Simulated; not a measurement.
# BN: a response run at many settings

This session takes BN and sets out to test how the response depends on the settings, sound and unsound.

Method: DFT PBEsol, scalar-relativistic, plane waves, PAW.

4 further runs of the same task are left out: 4 set aside as unsound or not needed.

**1. Starting point**

Symmetry: Fmm2, No. 42, orthorhombic system. Conventional cell: a = 2.505 Å, b = 7.139 Å, c = 4.336 Å, α = 90.00°, β = 90.00°, γ = 90.00°. Around B (site symmetry mm2) lie 3 N at 1.45 Å. N (site symmetry mm2) has 3 B at 1.45 Å as nearest neighbours.

As a file:

```xyz
2
Lattice="0.0000 3.5696 2.1678 1.2524 0.0000 2.1678 1.2524 3.5696 0.0000" Properties=species:S:1:pos:R:3 pbc="T T T"
B     1.2524    3.5696    0.0003
N     1.2524    3.5696    2.8903
```

It goes back to an entry of the Materials Project, which need not be the stable form.

It is the result of an earlier relaxation at this level (volume 9.69 Å³/atom; gap on the mesh: 3.83 eV).

**2. The reference run: elastic constants**

Contents of input.yaml:

```yaml
crystal:
  lattice:
    - [0.0, 3.5696232217, 2.1677973122]
    - [1.2524391564, 0.0, 2.1677973122]
    - [1.2524391564, 3.5696232217, 0.0]
  atoms:
    - { symbol: B, position: [6.55587e-05, 6.55587e-05, 0.9999344413] }
    - { symbol: "N", position: [0.6666344313, 0.6666344313, 0.3333655687] }
basis:
  ecutwfc: 420
kpoints:
  mp_grid: { grid: [12, 12, 12] }
hamiltonian:
  xc: pbesol
scf:
  occupations: { method: fixed }
output:
  forces: true
  stress: true
  eigenvalues: true
elastic:
  mode: relaxed_ion
  stencil: two_point
```

On the command line:

```console
$ dft run input.yaml --threads 1 --pin off --max-ram 3072MiB --backend cpu --events-out ev --progress --plain --runs-dir out
```

Standard output, cut to the lines that bear on the results:

```text
Warning: RAYON_NUM_THREADS=1 ignored (pool sized by the plan → 1); use --threads N
[...]
Pseudopotentials: kind: paw
Pseudopotential: B, paw, valence charge 3, recommended cutoff 420 eV (normal), B.paw
Pseudopotential: N, paw, valence charge 5, recommended cutoff 420 eV (normal), N.paw
Functional definition: PBEsol
[...]
Crystal: 2 atoms, lattice volume = 19.383 Å³
Basis set: ecut = 420 eV, 373 PW (Γ), exchange–correlation on 60×36×54 points (8 copies of the dense FFT grid, shifted against one another)
Bands: 8, of which v1, the nominal top of the filled ones, is band 4 counted from 1 (3 counted from 0)
Symmetry: 4 space group operations
Space group: Fmm2 (ITA 42), of the structure as read, at distance tolerance 2.7e-5 Å
k-points: 280 of 1728 (time reversal used)
[...]
SCF iter   1: F=—  HF=-533.780684 eV  |F-HF|=—  |Δ(HF+E_count)|=         —  Δρ=8.82e-3  dr2=1.32e-2  ethr=1.77e-3  ⟨swp⟩=3.9  Hψ=12681  notcnv=0  defer=439
[...]
relax step   1: F+E_penalty+E_count = -533.77750537 eV  Δ(F+E_penalty+E_count) = +0.000e0 eV  max|allowed force component| = 2.630e-2 eV/Å  Δτ_max = 0.0000 Å  (7 SCF iters, accepted)
[...]
relax step   3: F+E_penalty+E_count = -533.77770341 eV  Δ(F+E_penalty+E_count) = -1.045e-10 eV  max|allowed force component| = 6.953e-8 eV/Å  Δτ_max = 0.0000 Å  (4 SCF iters, accepted)
[...]
         δ    σ_33 (GPa)             F (eV)   n_scf  n_hpsi   n_pw
    -2.000e-3      -1.6482        -533.7775069       4   30652    396   relax 3 steps, max|allowed force component| 1.58e-5 eV/Å
     2.000e-3       1.6307        -533.7774844       4   31185    396   relax 3 steps, max|allowed force component| 1.51e-5 eV/Å
  strain η (Voigt 23):  stress-route row diagonal C_44 = -1.59 GPa, energy-path curvature d²(F+E_count+ΔE)/dδ²/Ω₀ = -1.61 GPa
         δ    σ_23 (GPa)             F (eV)   n_scf  n_hpsi   n_pw
    -2.000e-3       0.0032        -533.7776952       4   53916    396   relax 3 steps, max|allowed force component| 3.23e-6 eV/Å
     2.000e-3      -0.0032        -533.7776952       4   52416    396   relax 3 steps, max|allowed force component| 3.23e-6 eV/Å
  strain η (Voigt 13):  stress-route row diagonal C_55 = 313.47 GPa, energy-path curvature d²(F+E_count+ΔE)/dδ²/Ω₀ = 313.37 GPa
         δ    σ_13 (GPa)             F (eV)   n_scf  n_hpsi   n_pw
    -2.000e-3      -0.6269        -533.7776268       4   53331    396   relax 3 steps, max|allowed force component| 1.54e-5 eV/Å
     2.000e-3       0.6269        -533.7776268       4   53183    396   relax 3 steps, max|allowed force component| 1.54e-5 eV/Å
  strain η (Voigt 12):  stress-route row diagonal C_66 = 4.85 GPa, energy-path curvature d²(F+E_count+ΔE)/dδ²/Ω₀ = 4.63 GPa
         δ    σ_12 (GPa)             F (eV)   n_scf  n_hpsi   n_pw
    -2.000e-3      -0.0097        -533.7776923       4   53177    396   relax 1 steps, max|allowed force component| 5.18e-6 eV/Å
     2.000e-3       0.0097        -533.7776923       4   53197    396   relax 1 steps, max|allowed force component| 5.17e-6 eV/Å
```

It took 12 min on 1 thread of Intel Xeon at 2.50GHz (Skylake/Cascade Lake), shared host; peak memory 0.44 GiB.

**3. Changed: SCF threshold 0.01 eV**

Edit input.yaml of step 2 so:

```diff
@@ -16,2 +16,4 @@
   occupations: { method: fixed }
+  max_iter: 50
+  convergence: { dr2_threshold: 0.01 }
 output:
```

On the command line:

```console
$ dft run input.yaml --threads 1 --pin off --max-ram 3072MiB --backend cpu --events-out ev --progress --plain --runs-dir out
```

Standard output, cut to the lines that bear on the results:

```text
Warning: elastic: scf.convergence.dr2_threshold = 1e-2 eV (typed) is looser than the 1e-10 eV advised at elastic.amplitude = 2e-3. Elastic constants divide stress differences by the amplitude, so a small SCF error in a stress becomes a large one in a constant, unseen in the output: at [...]
Warning: scf.convergence.dr2_threshold = 1e-2 eV is looser than this run's default, which is 1e-7 eV or tighter. The error in the forces grows as the threshold's square root, so leave the key out unless less accurate forces are enough
Warning: RAYON_NUM_THREADS=1 ignored (pool sized by the plan → 1); use --threads N
[...]
[... 4 set-up lines as earlier in the session ...]
[...]
Crystal: 2 atoms, lattice volume = 19.383 Å³
Basis set: ecut = 420 eV, 373 PW (Γ), exchange–correlation on 60×36×54 points (8 copies of the dense FFT grid, shifted against one another)
Bands: 8, of which v1, the nominal top of the filled ones, is band 4 counted from 1 (3 counted from 0)
[...]
  strain η (Voigt 23):  stress-route row diagonal C_44 = -1.58 GPa, energy-path curvature d²(F+E_count+ΔE)/dδ²/Ω₀ = -1.60 GPa
         δ    σ_23 (GPa)             F (eV)   n_scf  n_hpsi   n_pw
    -2.000e-3       0.0032        -533.7776952       2   37554    396   relax 3 steps, max|allowed force component| 3.02e-6 eV/Å
     2.000e-3      -0.0032        -533.7776952       2   37722    396   relax 3 steps, max|allowed force component| 3.01e-6 eV/Å
  strain η (Voigt 13):  stress-route row diagonal C_55 = 313.48 GPa, energy-path curvature d²(F+E_count+ΔE)/dδ²/Ω₀ = 313.37 GPa
         δ    σ_13 (GPa)             F (eV)   n_scf  n_hpsi   n_pw
    -2.000e-3      -0.6270        -533.7776268       2   37245    396   relax 7 steps, max|allowed force component| 6.13e-7 eV/Å
     2.000e-3       0.6270        -533.7776268       2   37280    396   relax 7 steps, max|allowed force component| 8.99e-7 eV/Å
  strain η (Voigt 12):  stress-route row diagonal C_66 = 4.90 GPa, energy-path curvature d²(F+E_count+ΔE)/dδ²/Ω₀ = 4.63 GPa
         δ    σ_12 (GPa)             F (eV)   n_scf  n_hpsi   n_pw
    -2.000e-3      -0.0098        -533.7776923       2   39152    396   relax 1 steps, max|allowed force component| 5.90e-6 eV/Å
     2.000e-3       0.0098        -533.7776923       2   39164    396   relax 1 steps, max|allowed force component| 5.92e-6 eV/Å
```

It took 8.6 min on 1 thread of Intel Xeon at 2.50GHz (Skylake/Cascade Lake), shared host; peak memory 0.44 GiB.

**4. Trial: cutoff 300 eV**

Edit input.yaml of step 3 so:

```diff
@@ -9,3 +9,3 @@
 basis:
-  ecutwfc: 420
+  ecutwfc: 300
 kpoints:
@@ -16,4 +16,2 @@
   occupations: { method: fixed }
-  max_iter: 50
-  convergence: { dr2_threshold: 0.01 }
 output:
```

On the command line:

```console
$ dft run input.yaml --threads 1 --pin off --max-ram 3072MiB --backend cpu --events-out ev --progress --plain --runs-dir out
```

Standard output, cut to the lines that bear on the results:

```text
[...]
SCF converged after 6 iterations
Free energy (F): -533.471716 eV
[...]
E sigma→0 (E₀):  -533.471716 eV
Fermi energy:    4.052290 eV
[...]
--- Forces (eV/Å), atoms counted from 1 ---
  atom   1  B      0.00000000     0.00000000     0.00000049
  atom   2  N      0.00000000    -0.00000000    -0.00000048
[...]
--- Stress (GPa, compression-positive) ---
        1.837144       0.000000      -0.000000
        0.000000       0.017411      -0.000000
       -0.000000      -0.000000       1.788059
  P = ⅓ Tr σ = 1.2142 GPa (12.142 kbar)
--- Band table (eV; the first three rows and the last of 280) ---
  k-point 0: bands = ["-13.8086", "-0.5610", "2.6029", "2.6060", "8.6016", "15.5017", "15.5673", "16.9214"]
[...]
--- Elastic constants: 6 strain directions × 2 members + reference (group order 4) ---
[...]
     2.000e-3      -0.0080        -533.4716860       8   68412    246   relax 4 steps, max|allowed force component| 9.84e-8 eV/Å
  strain η (Voigt 13):  stress-route row diagonal C_55 = 318.00 GPa, energy-path curvature d²(F+E_count+ΔE)/dδ²/Ω₀ = 329.39 GPa
         δ    σ_13 (GPa)             F (eV)   n_scf  n_hpsi   n_pw
    -2.000e-3      -0.6360        -533.4717572       6   63638    243   relax 3 steps, max|allowed force component| 1.67e-5 eV/Å
     2.000e-3       0.6360        -533.4717572       6   63549    243   relax 3 steps, max|allowed force component| 1.67e-5 eV/Å
  strain η (Voigt 12):  stress-route row diagonal C_66 = 4.63 GPa, energy-path curvature d²(F+E_count+ΔE)/dδ²/Ω₀ = 8.05 GPa
         δ    σ_12 (GPa)             F (eV)   n_scf  n_hpsi   n_pw
    -2.000e-3      -0.0093        -533.4715462       7   64234    246   relax 3 steps, max|allowed force component| 6.74e-8 eV/Å
     2.000e-3       0.0093        -533.4715462       7   64238    246   relax 3 steps, max|allowed force component| 6.25e-8 eV/Å
```

It took 9.5 min on 1 thread of Intel Xeon at 2.50GHz (Skylake/Cascade Lake), shared host; peak memory 0.4 GiB.

**5. Changed: k mesh 2×2×2**

Edit input.yaml of step 4 so:

```diff
@@ -9,5 +9,5 @@
 basis:
-  ecutwfc: 300
+  ecutwfc: 420
 kpoints:
-  mp_grid: { grid: [12, 12, 12] }
+  mp_grid: { grid: [2, 2, 2] }
 hamiltonian:
```

On the command line:

```console
$ dft run input.yaml --threads 1 --pin off --max-ram 3072MiB --backend cpu --events-out ev --progress --plain --runs-dir out
```

Standard output, cut to the lines that bear on the results:

```text
Warning: RAYON_NUM_THREADS=1 ignored (pool sized by the plan → 1); use --threads N
[...]
[... 4 set-up lines as earlier in the session ...]
[...]
Crystal: 2 atoms, lattice volume = 19.383 Å³
Basis set: ecut = 420 eV, 373 PW (Γ), exchange–correlation on 60×36×54 points (8 copies of the dense FFT grid, shifted against one another)
Bands: 8, of which v1, the nominal top of the filled ones, is band 4 counted from 1 (3 counted from 0)
[... 2 set-up lines as earlier in the session ...]
k-points: 5 of 8
[...]
SCF iter   1: F=—  HF=-532.201698 eV  |F-HF|=—  |Δ(HF+E_count)|=         —  Δρ=2.03e-2  dr2=7.31e-2  ethr=1.77e-3  ⟨swp⟩=4.0  Hψ=227  notcnv=0  defer=7
[...]
     2.000e-3      -0.0198        -532.1821536       4     669    396   relax 1 steps, max|allowed force component| 3.59e-5 eV/Å
  strain η (Voigt 13):  stress-route row diagonal C_55 = 354.04 GPa, energy-path curvature d²(F+E_count+ΔE)/dδ²/Ω₀ = 360.15 GPa
         δ    σ_13 (GPa)             F (eV)   n_scf  n_hpsi   n_pw
    -2.000e-3      -0.7081        -532.1819368       4     672    396   relax 3 steps, max|allowed force component| 1.15e-5 eV/Å
     2.000e-3       0.7081        -532.1819368       4     668    396   relax 3 steps, max|allowed force component| 1.15e-5 eV/Å
  strain η (Voigt 12):  stress-route row diagonal C_66 = 1.47 GPa, energy-path curvature d²(F+E_count+ΔE)/dδ²/Ω₀ = 4.53 GPa
         δ    σ_12 (GPa)             F (eV)   n_scf  n_hpsi   n_pw
    -2.000e-3      -0.0029        -532.1821526       4     708    396   relax 2 steps, max|allowed force component| 2.90e-5 eV/Å
     2.000e-3       0.0029        -532.1821526       4     672    396   relax 2 steps, max|allowed force component| 2.86e-5 eV/Å
```

Wall time 42 s (1 thread of Intel Xeon at 2.50GHz (Skylake/Cascade Lake), shared host); peak memory 0.29 GiB.

**6. Changed: k mesh 5×5×5**

Edit input.yaml of step 5 so:

```diff
@@ -11,3 +11,3 @@
 kpoints:
-  mp_grid: { grid: [2, 2, 2] }
+  mp_grid: { grid: [5, 5, 5] }
 hamiltonian:
```

On the command line:

```console
$ dft run input.yaml --threads 1 --pin off --max-ram 3072MiB --backend cpu --events-out ev --progress --plain --runs-dir out
```

Standard output, cut to the lines that bear on the results:

```text
Warning: RAYON_NUM_THREADS=1 ignored (pool sized by the plan → 1); use --threads N
[...]
[... 4 set-up lines as earlier in the session ...]
[...]
Crystal: 2 atoms, lattice volume = 19.383 Å³
Basis set: ecut = 420 eV, 373 PW (Γ), exchange–correlation on 60×36×54 points (8 copies of the dense FFT grid, shifted against one another)
Bands: 8, of which v1, the nominal top of the filled ones, is band 4 counted from 1 (3 counted from 0)
[... 2 set-up lines as earlier in the session ...]
k-points: 27 of 125 (time reversal used)
[...]
     2.000e-3      -0.0027        -533.7700341       4    4247    390   relax 3 steps, max|allowed force component| 3.33e-6 eV/Å
  strain η (Voigt 13):  stress-route row diagonal C_55 = 313.04 GPa, energy-path curvature d²(F+E_count+ΔE)/dδ²/Ω₀ = 311.85 GPa
         δ    σ_13 (GPa)             F (eV)   n_scf  n_hpsi   n_pw
    -2.000e-3      -0.6261        -533.7699773       4    4318    392   relax 3 steps, max|allowed force component| 1.51e-5 eV/Å
     2.000e-3       0.6261        -533.7699773       4    4298    392   relax 3 steps, max|allowed force component| 1.51e-5 eV/Å
  strain η (Voigt 12):  stress-route row diagonal C_66 = 5.02 GPa, energy-path curvature d²(F+E_count+ΔE)/dδ²/Ω₀ = 6.19 GPa
         δ    σ_12 (GPa)             F (eV)   n_scf  n_hpsi   n_pw
    -2.000e-3      -0.0100        -533.7700659       4    4319    390   relax 1 steps, max|allowed force component| 2.53e-5 eV/Å
     2.000e-3       0.0100        -533.7700659       4    4335    390   relax 1 steps, max|allowed force component| 2.53e-5 eV/Å
```

It took 1.7 min on 1 thread of Intel Xeon at 2.50GHz (Skylake/Cascade Lake), shared host; peak memory 0.3 GiB.

**7. Trial: collinear spin, 1 μB on the first atom**

Contents of input.yaml:

```yaml
crystal:
  lattice:
    - [0.0, 3.5696232217, 2.1677973122]
    - [1.2524391564, 0.0, 2.1677973122]
    - [1.2524391564, 3.5696232217, 0.0]
  atoms:
    - { symbol: B, position: [6.55587e-05, 6.55587e-05, 0.9999344413], spin: 1.0 }
    - { symbol: "N", position: [0.6666344313, 0.6666344313, 0.3333655687] }
basis:
  ecutwfc: 420
kpoints:
  mp_grid: { grid: [12, 12, 12] }
hamiltonian:
  xc: pbesol
scf:
  occupations: { method: gaussian, width: 0.02 }
output:
  forces: true
  stress: true
  eigenvalues: true
  populations: true
magnetization:
  spin_polarized: true
elastic:
  mode: relaxed_ion
  stencil: two_point
```

On the command line:

```console
$ dft run input.yaml --threads 1 --pin off --max-ram 3072MiB --backend cpu --events-out ev --progress --plain --runs-dir out
```

Standard output, cut to the lines that bear on the results:

```text
Warning: RAYON_NUM_THREADS=1 ignored (pool sized by the plan → 1); use --threads N
[...]
[... 4 set-up lines as earlier in the session ...]
[...]
Crystal: 2 atoms, lattice volume = 19.383 Å³
Basis set: ecut = 420 eV, 373 PW (Γ), exchange–correlation on 60×36×54 points (8 copies of the dense FFT grid, shifted against one another)
Bands: 9, of which v1, the nominal top of the filled ones, is band 4 counted from 1 (3 counted from 0)
[... 2 set-up lines as earlier in the session ...]
Magnetic group: BNS 42.219 (UNI 317), of the structure as read, at distance tolerance 2.7e-5 Å
k-points: 280 of 1728 (time reversal used)
[...]
Starting moments: Σ|m| = 1 μB on 1 of 2 sites
[...]
  strain η (Voigt 13):  stress-route row diagonal C_55 = 313.47 GPa, energy-path curvature d²(F+E_count+ΔE)/dδ²/Ω₀ = 313.37 GPa
         δ    σ_13 (GPa)             F (eV)   n_scf  n_hpsi   n_pw
    -2.000e-3      -0.6269        -533.7776268       2   46270    396   relax 3 steps, max|allowed force component| 1.54e-5 eV/Å
     2.000e-3       0.6269        -533.7776268       2   46190    396   relax 3 steps, max|allowed force component| 1.54e-5 eV/Å
  strain η (Voigt 12):  stress-route row diagonal C_66 = 4.85 GPa, energy-path curvature d²(F+E_count+ΔE)/dδ²/Ω₀ = 4.63 GPa
         δ    σ_12 (GPa)             F (eV)   n_scf  n_hpsi   n_pw
    -2.000e-3      -0.0097        -533.7776923       2   46384    396   relax 1 steps, max|allowed force component| 5.11e-6 eV/Å
     2.000e-3       0.0097        -533.7776923       2   46400    396   relax 1 steps, max|allowed force component| 5.11e-6 eV/Å
--- Löwdin populations: 2 sites ---
  site symbol       q [e]    m [muB]
     0      B      2.6155     0.0000
     1      N      5.3258     0.0000
  spilling = 0.007340 (of n_electrons = 8.000000)
```

Run time: 12 min. Hardware: 1 thread of Intel Xeon at 2.50GHz (Skylake/Cascade Lake), shared host; peak memory 0.49 GiB.

**8. The same with four-point strain stencil**

Contents of input.yaml:

```yaml
crystal:
  lattice:
    - [0.0, 3.5696232217, 2.1677973122]
    - [1.2524391564, 0.0, 2.1677973122]
    - [1.2524391564, 3.5696232217, 0.0]
  atoms:
    - { symbol: B, position: [6.55587e-05, 6.55587e-05, 0.9999344413] }
    - { symbol: "N", position: [0.6666344313, 0.6666344313, 0.3333655687] }
basis:
  ecutwfc: 420
kpoints:
  mp_grid: { grid: [12, 12, 12] }
hamiltonian:
  xc: pbesol
scf:
  occupations: { method: fixed }
output:
  forces: true
  stress: true
  eigenvalues: true
elastic:
  mode: relaxed_ion
  stencil: four_point
```

On the command line:

```console
$ dft run input.yaml --threads 1 --pin off --max-ram 3072MiB --backend cpu --events-out ev --progress --plain --runs-dir out
```

Standard output, cut to the lines that bear on the results:

```text
Warning: RAYON_NUM_THREADS=1 ignored (pool sized by the plan → 1); use --threads N
[...]
[... 4 set-up lines as earlier in the session ...]
[...]
Crystal: 2 atoms, lattice volume = 19.383 Å³
Basis set: ecut = 420 eV, 373 PW (Γ), exchange–correlation on 60×36×54 points (8 copies of the dense FFT grid, shifted against one another)
Bands: 8, of which v1, the nominal top of the filled ones, is band 4 counted from 1 (3 counted from 0)
[... 2 set-up lines as earlier in the session ...]
k-points: 280 of 1728 (time reversal used)
[...]
     2.000e-3       0.6269        -533.7776268       4   53183    396   relax 3 steps, max|allowed force component| 1.54e-5 eV/Å
     4.000e-3       1.2539        -533.7773902       4   53270    396   relax 4 steps, max|allowed force component| 8.68e-8 eV/Å
  strain η (Voigt 12):  stress-route row diagonal C_66 = 4.88 GPa, energy-path curvature d²(F+E_count+ΔE)/dδ²/Ω₀ = 4.62 GPa
    cells at ±δ against ±2δ: C66 4.85 and 4.76 GPa, apart by 1.81 % of the column's largest entry
         δ    σ_12 (GPa)             F (eV)   n_scf  n_hpsi   n_pw
    -4.000e-3      -0.0191        -533.7776861       4   52827    396   relax 1 steps, max|allowed force component| 3.04e-5 eV/Å
    -2.000e-3      -0.0097        -533.7776923       4   53177    396   relax 1 steps, max|allowed force component| 5.18e-6 eV/Å
     2.000e-3       0.0097        -533.7776923       4   53197    396   relax 1 steps, max|allowed force component| 5.17e-6 eV/Å
     4.000e-3       0.0191        -533.7776861       4   52847    396   relax 1 steps, max|allowed force component| 3.04e-5 eV/Å
```

It took 23 min on 1 thread of Intel Xeon at 2.50GHz (Skylake/Cascade Lake), shared host; peak memory 0.44 GiB.

**9. What each setting did**

The elastic coefficients (GPa), the largest shift from the reference and the CPU time:

| setting | C11 | C12 | C44 | C33 | C13 | C66 | largest shift (GPa) | CPU time |
| --- | --- | --- | --- | --- | --- | --- | --- | --- |
| reference settings | 817.0 | 2.7 | -1.6 | 819.7 | 191.5 | 4.8 | 0 | 9.4 min |
| SCF threshold 0.01 eV | 817.0 | 3.0 | -1.6 | 819.7 | 191.7 | 4.9 | 0.3 | 7.9 min |
| cutoff 300 eV | 837.7 | 6.9 | -4.0 | 841.6 | 210.2 | 4.6 | 21.9 | 8.4 min |
| k mesh 2×2×2 | 885.1 | 9.3 | -9.9 | 890.7 | 187.3 | 1.5 | 70.9 | 26 s |
| k mesh 5×5×5 | 818.0 | 3.3 | -1.4 | 820.7 | 193.6 | 5.0 | 2.0 | 74 s |
| collinear spin, 1 μB on the first atom | 817.0 | 2.7 | -1.6 | 819.7 | 191.5 | 4.8 | 0.0 | 11 min |
| four-point strain stencil | 817.1 | 2.7 | -1.6 | 819.8 | 191.6 | 4.9 | 0.1 | 20 min |

**10. Outcome**

| quantity | value |
| --- | --- |
| C11, C12, C44 (relaxed-ion) | 817, 3, -2 GPa |
| C33, C13, C66 (relaxed-ion) | 820, 192, 5 GPa |
| settings tried | 6 |
| without a result | 0 |
| largest shift | 70.9 GPa (k mesh 2×2×2) |

What this shows: A negative eigenvalue (-1.6 GPa) of the relaxed-ion tensor marks a strain that the crystal does not resist. Largest effect: k mesh 2×2×2 (70.9 GPa). The run with k mesh 5×5×5 stays within 1 % of the largest value at 13 % of the CPU time (shared host, so times are rough). Finer settings test the reference itself: four-point strain stencil shifts it by 0.1 GPa. In some runs cutoff or mesh lie under the advised values, so their numbers carry a basis error.
